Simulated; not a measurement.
# SrMn2P2 (P-3m1): band structure with PBE

Aim: the band structure of SrMn2P2 with PBE.

Everything below comes from runs of the program. Logs are shortened: lines on timing, memory, paths and dates and some standing lists are left out, and cuts for length are marked.

**What was measured.**

From “First-order transitions at the Neel temperatures of trigonal SrMn2P2 and CaMn2P2 single crystals containing corrugated-honeycomb Mn sublattices”, 2021, arxiv:2105.02394, for a bulk crystal of SrMn2P2: band gap 0.124 ± 0.003 eV (from transport).

The results are compared with them further down.

## (1) The structure

It takes space group P-3m1 (No. 164, trigonal). The conventional cell has a = 3.852 Å, b = 3.852 Å, c = 7.126 Å, α = 90.00°, β = 90.00°, γ = 120.00°. Sr (site symmetry -3m) has 6 P at 3.06 Å as nearest neighbours. Mn (site symmetry 3m) is surrounded by 4 P at 2.27 to 2.32 Å. P (site symmetry 3m) has 4 Mn at 2.27 to 2.32 Å as nearest neighbours.

The cell is a database's computed one.

## (2) Band structure, PBE, collinear spin, ferromagnetic start

The input, input.yaml:

```yaml
crystal:
  lattice:
    - [3.8517263772, 0.0, 0.0]
    - [-1.9258631886, 3.3356928911, 0.0]
    - [0.0, 0.0, 7.125747]
  atoms:
    - { symbol: Sr, position: [0.0, 0.0, 0.0] }
    - { symbol: Mn, position: [0.3333333333, 0.6666666667, 0.612226], spin: 4.0 }
    - { symbol: Mn, position: [0.6666666667, 0.3333333333, 0.387774], spin: 4.0 }
    - { symbol: P, position: [0.3333333333, 0.6666666667, 0.294059] }
    - { symbol: P, position: [0.6666666667, 0.3333333333, 0.705941] }
hamiltonian:
  xc: pbe
  pseudopotentials: { kind: paw }
magnetization:
  spin_polarized: true
kpoints:
  mp_grid: { grid: [8, 8, 4] }
  band_path:
    path:
      - [[0.0, 0.0, 0.0], [0.5, 0.0, 0.0], [0.3333333333, 0.3333333333, 0.0], [0.0, 0.0, 0.0], [0.0, 0.0, 0.5], [0.5, 0.0, 0.5], [0.3333333333, 0.3333333333, 0.5], [0.0, 0.0, 0.5]]
      - [[0.5, 0.0, 0.5], [0.5, 0.0, 0.0]]
      - [[0.3333333333, 0.3333333333, 0.0], [0.3333333333, 0.3333333333, 0.5]]
    npoints: 14
scf:
  occupations: { method: fermi_dirac, width: 0.05 }
  n_extra_bands: 12
output:
  forces: true
  stress: true
  eigenvalues: true
  fatbands: false
```

Potentials or basis: built-in PAW.

The run is started by

```console
$ dft run input.yaml --threads 2 --pin off --max-ram 5632MiB --backend cpu --events-out ev --progress --plain --runs-dir out
```

The program printed:

```text
Warning: RAYON_NUM_THREADS=2 ignored (pool sized by the plan → 2); use --threads N
scf.n_extra_bands = 12 over 25 filled bands (N_el = 50.0): the run solves 37 bands
Engine: dft, x86_64-unknown-linux-gnu
Pseudopotentials: kind: paw
Pseudopotential: Sr, paw, valence charge 10, recommended cutoff 420 eV (normal), Sr.paw
Pseudopotential: Mn, paw, valence charge 15, recommended cutoff 420 eV (normal), Mn.paw
Pseudopotential: P, paw, valence charge 5, recommended cutoff 420 eV (normal), P.paw
Functional definition: PBE
  parameter kappa = 0.804
  parameter beta = 0.06672455060314922
  exchange = pbe_x(kappa = kappa, mu = beta*pi^2/3)
  correlation = pbe_c(beta = beta)
Crystal: 5 atoms, lattice volume = 91.553 Å³
Basis set: ecut = 420 eV, 1811 PW (Γ), exchange–correlation on 54×54×96 points (8 copies of the dense FFT grid, shifted against one another)
Bands: 37, of which v1, the nominal top of the filled ones, is band 25 counted from 1 (24 counted from 0)
Symmetry: 12 space group operations
Space group: P-3m1 (ITA 164), of the structure as read, at distance tolerance 4.5e-5 Å
Magnetic group: BNS 164.85 (UNI 1315), of the structure as read, at distance tolerance 4.5e-5 Å
k-points: 35 of 256
Non-local potential: Sr, projectors of the file, l = 0: 3, l = 1: 2, l = 2: 2
Non-local potential: Mn, projectors of the file, l = 0: 3, l = 1: 2, l = 2: 3, l = 3: 1
Non-local potential: P, projectors of the file, l = 0: 2, l = 1: 2, l = 2: 2
PAW form: soft (Blöchl's): semilocal exchange-correlation on the pseudo side does not see the compensation charge
PAW one-centre angular grid: Sr, 110 points (default); XC on 64 Gauss nodes
PAW one-centre angular grid: Mn, 590 points (default); XC on 64 Gauss nodes
PAW one-centre angular grid: P, 110 points (default); XC on 64 Gauss nodes
Initial density: superposition of atomic densities (chi_scale 0.1, normalization cell, long waves kept (reshape's long-wave potential 0.15 eV rms))
Starting moments: Σ|m| = 8 μB on 2 of 5 sites
Initial wavefunctions: pseudopotential atomic-orbital guess
Functional: x = pbe(κ = 0.804, μ = 0.2195149727645171), c = pbe(β = 0.06672455060314922)
[... 13 lines left out ...]
SCF iter  10: F=—  HF=-12856.473125 eV  |F-HF|=—  |Δ(HF+E_count)|=   5.99e-6  Δρ=2.33e-5 (↑2.33e-5 ↓1.91e-5)  dr2=3.18e-6  dr2_m=2.82e-8  M=4.193 μB ∫|m|=4.749 μB  β_m=0.98  ethr=2.58e-7  ⟨swp⟩=2.0  Hψ=3276  notcnv=0  defer=277
SCF iter  11: F=—  HF=-12856.473130 eV  |F-HF|=—  |Δ(HF+E_count)|=   4.53e-6  Δρ=2.18e-5 (↑2.18e-5 ↓6.70e-6)  dr2=1.10e-6  dr2_m=6.23e-8  M=4.193 μB ∫|m|=4.749 μB  β_m=0.97  ethr=6.37e-9  ⟨swp⟩=2.0  Hψ=3491  notcnv=0  defer=277
SCF iter  12: F=—  HF=-12856.473129 eV  |F-HF|=—  |Δ(HF+E_count)|=   9.56e-8  Δρ=7.53e-6 (↑7.53e-6 ↓2.43e-6)  dr2=1.15e-7  dr2_m=7.12e-9  M=4.193 μB ∫|m|=4.749 μB  β_m=0.93  ethr=2.20e-9  ⟨swp⟩=1.3  Hψ=2614  notcnv=0  defer=277
SCF iter  13: F=-12856.473129 eV  HF=-12856.473129 eV  |F-HF|=3.77e-10  |Δ(HF+E_count)|=   1.73e-8  Δρ=6.30e-7 (↑5.22e-7 ↓6.30e-7)  dr2=1.24e-9  dr2_m=1.40e-11  M=4.193 μB ∫|m|=4.749 μB  ethr=2.00e-10  ⟨swp⟩=12.0  Hψ=13431  notcnv=0
SCF 1 converged in 13 iterations: F = -12856.473129 eV  dr2 = 1.24e-9
NSCF: frozen V_eff on 129 k-points
SCF converged after 13 iterations
Magnetization: 4.1928 μB (27.0964 up, 22.9036 down)
Absolute magnetization: 4.7499 μB (∫|ρ↑−ρ↓|, with the PAW one-centre terms)
Spin contamination: 0.1512 ħ² per cell (⟨S²⟩ above its minimum at these occupations)
Per-site moments (μB) at R_I (Å): [(0.0037899142531906344, 1.2603832548045872), (1.9976672556556874, 0.9352107376214625), (1.9976672556556874, 0.9352107376214625), (-0.08590122472499113, 0.9352107376214625), (-0.08590122472499168, 0.9352107376214625)]
Free energy (F): -12856.473129 eV
Harris-Foulkes:  -12856.473129 eV  (|F-HF|=3.77e-10)
Internal energy: -12856.444575 eV  (E = F + TS)
E sigma→0 (E₀):  -12856.458852 eV
Entropy (-TS):   -0.028554 eV (-5.711 meV/atom)
Fermi energy:    10.949263 eV
--- Per-component energies (eV) ---
  E_band       = -611.373653
  E_kinetic    = 1004.310249
  E_local      = -6413.830560  (includes V_loc(G=0)·N_el)
  E_nonlocal   = 752.645675
  E_hartree    = 2639.743008
  E_xc         = -527.096174
  E_vxc        = -579.225381  (∫ρ·V_xc dr)
  E_paw        = -6434.323094  (= ΣΔE_a)
  E_vpaw       = -654.761166  (= ΣTr[D̂ρ^β])
  E_aug_tail   = -0.000014  (compensation charges beyond the density's cutoff)
  E_ewald      = -3877.893667
  E_smearing   = -0.028554  (= −TS)
  E_closure    = -0.000000  (closes the sum)
  Σ components = -12856.473129   (vs F -12856.473129, Δ=0.00e0)
--- Forces (eV/Å), atoms counted from 1 ---
  atom   1  Sr    -0.00000000    -0.00000000     0.00000000
  atom   2  Mn     0.00000000    -0.00000000    -0.06593271
  atom   3  Mn     0.00000000     0.00000000     0.06593271
  atom   4  P     -0.00000000    -0.00000000    -0.00107624
  atom   5  P      0.00000000     0.00000000     0.00107624
  max |Σ_I F_I| component: 2.31e-18 eV/Å
--- Stress (GPa, compression-positive) ---
       -0.346563       0.000000       0.000000
       -0.000000      -0.346563       0.000000
        0.000000       0.000000      -0.343373
  P = ⅓ Tr σ = -0.3455 GPa (-3.455 kbar)
--- Band table (eV; the first three rows and the last of 70) ---
  k-point 0 ↑: bands = ["-69.1762", "-69.1539", "-38.0236", "-38.0236", "-37.9639", "-37.9639", "-37.8248", "-37.7647", "-23.9779", "-6.1923", "-5.8933", "-5.8933", "-0.8906", "0.5348", "6.0164", "7.0024", "7.0024", "7.0942", "7.2881", "7.2881", "9.0655", "9.0655", "9.5937", "10.1397", "10.1397", "12.3334", "12.3334", "12.3905", "13.1830", "13.5711", "13.5711", "14.5923", "15.0631", "15.0631", "15.4048", "15.4048", "15.4393"]
  k-point 1 ↑: bands = ["-69.1762", "-69.1539", "-38.0236", "-38.0236", "-37.9639", "-37.9639", "-37.8248", "-37.7647", "-23.9779", "-6.1973", "-5.8934", "-5.8934", "-0.7513", "0.3467", "6.0922", "6.9718", "6.9718", "7.1749", "7.3204", "7.3204", "9.0984", "9.0984", "9.5951", "10.1059", "10.1059", "11.6055", "12.4114", "12.4114", "13.2379", "13.2379", "14.0776", "14.8705", "15.1128", "15.1128", "15.2885", "15.8828", "15.8828"]
  k-point 2 ↑: bands = ["-69.1762", "-69.1539", "-38.0236", "-38.0236", "-37.9639", "-37.9639", "-37.8248", "-37.7647", "-23.9779", "-6.2023", "-5.8934", "-5.8934", "-0.5437", "0.0923", "6.1610", "6.9460", "6.9460", "7.2692", "7.3481", "7.3481", "9.1326", "9.1326", "9.6019", "10.0714", "10.0714", "11.1551", "12.5637", "12.5637", "12.8989", "12.8989", "14.5444", "15.0108", "15.0889", "15.0889", "15.5559", "16.6951", "16.6951"]
  k-point 34 ↓: bands = ["-66.8650", "-66.8617", "-35.7749", "-35.7684", "-35.6815", "-35.6267", "-35.6159", "-35.5926", "-23.9302", "-6.3052", "-6.1632", "-6.0247", "0.5673", "0.7931", "6.4192", "6.5331", "7.3834", "7.4113", "8.0994", "8.1838", "9.8676", "10.3207", "10.6700", "10.7651", "11.4205", "11.8946", "11.9838", "12.5403", "12.7750", "13.5100", "14.3830", "15.0065", "16.8864", "17.1631", "17.7108", "18.1359", "18.3374"]
```

It took 19 s on 2 threads of Intel Xeon Platinum 8375C at 2.90GHz (Ice Lake), shared host; peak memory 0.69 GiB.

What came out:

```yaml
Free_energy: -12856.4731 eV
Pressure: -0.3 GPa
Largest_force: 0.066 eV/Å
Band_gap_on_the_k_mesh: none (metal or under the smearing width)
Net_moment: 4.19 μB per cell
Absolute_moment: 4.75 μB per cell
Site_moments: Sr +0.00; Mn +2.00; P -0.09 μB
```

Forces on the atoms (eV/Å):
```
Sr   0.000  0.000  0.000
Mn   0.000  0.000 -0.066
Mn   0.000  0.000  0.066
P    0.000  0.000 -0.001
P    0.000  0.000  0.001
```

Levels at the corners of the path, in eV from the Fermi level:
Spin up:
```csv
point,band 25,band 26,band 27,band 28,band 29,band 30,band 31,band 32
Γ,-0.81,1.38,1.38,1.44,2.23,2.62,2.62,3.64
M,-0.97,-0.87,-0.79,-0.70,0.05,1.45,2.99,4.70
K,-1.46,-0.92,-0.92,-0.13,-0.13,1.36,4.30,4.30
Γ,-0.81,1.38,1.38,1.44,2.23,2.62,2.62,3.64
A,-0.88,0.21,1.61,1.61,1.95,1.95,3.60,4.06
L,-0.97,-0.95,-0.90,-0.51,0.87,1.87,2.00,4.17
H,-1.53,-0.93,-0.93,0.13,0.13,1.05,3.36,3.36
A,-0.88,0.21,1.61,1.61,1.95,1.95,3.60,4.06
L,-0.97,-0.95,-0.90,-0.51,0.87,1.87,2.00,4.17
M,-0.97,-0.87,-0.79,-0.70,0.05,1.45,2.99,4.70
K,-1.46,-0.92,-0.92,-0.13,-0.13,1.36,4.30,4.30
H,-1.53,-0.93,-0.93,0.13,0.13,1.05,3.36,3.36
```
Spin down:
| point | band 20 | band 21 | band 22 | band 23 | band 24 | band 25 | band 26 | band 27 |
| --- | --- | --- | --- | --- | --- | --- | --- | --- |
| Γ | -2.85 | -0.56 | -0.56 | 0.55 | 0.92 | 0.92 | 1.73 | 2.58 |
| M | -2.36 | -1.08 | -0.78 | -0.26 | 0.35 | 0.41 | 0.81 | 1.03 |
| K | -2.63 | -1.24 | -0.66 | -0.05 | -0.05 | 0.56 | 0.84 | 0.84 |
| Γ | -2.85 | -0.56 | -0.56 | 0.55 | 0.92 | 0.92 | 1.73 | 2.58 |
| A | -2.74 | -0.42 | -0.42 | 0.76 | 0.76 | 0.76 | 0.95 | 2.27 |
| L | -2.57 | -0.88 | -0.65 | -0.38 | -0.05 | 0.71 | 0.80 | 1.07 |
| H | -2.81 | -1.11 | -0.64 | -0.21 | -0.21 | 0.43 | 1.00 | 1.00 |
| A | -2.74 | -0.42 | -0.42 | 0.76 | 0.76 | 0.76 | 0.95 | 2.27 |
| L | -2.57 | -0.88 | -0.65 | -0.38 | -0.05 | 0.71 | 0.80 | 1.07 |
| M | -2.36 | -1.08 | -0.78 | -0.26 | 0.35 | 0.41 | 0.81 | 1.03 |
| K | -2.63 | -1.24 | -0.66 | -0.05 | -0.05 | 0.56 | 0.84 | 0.84 |
| H | -2.81 | -1.11 | -0.64 | -0.21 | -0.21 | 0.43 | 1.00 | 1.00 |

Caveat: only a ferromagnetic start was run, and an antiferromagnetic order may lie lower in energy.

## (3) How close it comes

Step 2. A measured gap of SrMn2P2 is 0.124 eV (from transport; “First-order transitions at the Neel temperatures of trigonal SrMn2P2 and CaMn2P2 single crystals containing corrugated-honeycomb Mn sublattices”, 2021, arxiv:2105.02394); the calculated 0.00 eV misses it by -0.12 eV. Spin-orbit coupling on Sr is left out. The value is that of PBE on a finite k mesh, which can miss the band edges, without temperature or zero-point motion. Semilocal functionals fall short of measured gaps as a rule. The run's magnetic order (collinear spin, ferromagnetic start) needn't be the measured crystal's. The cell is a database's relaxed one, not the measured one, which moves gaps too.
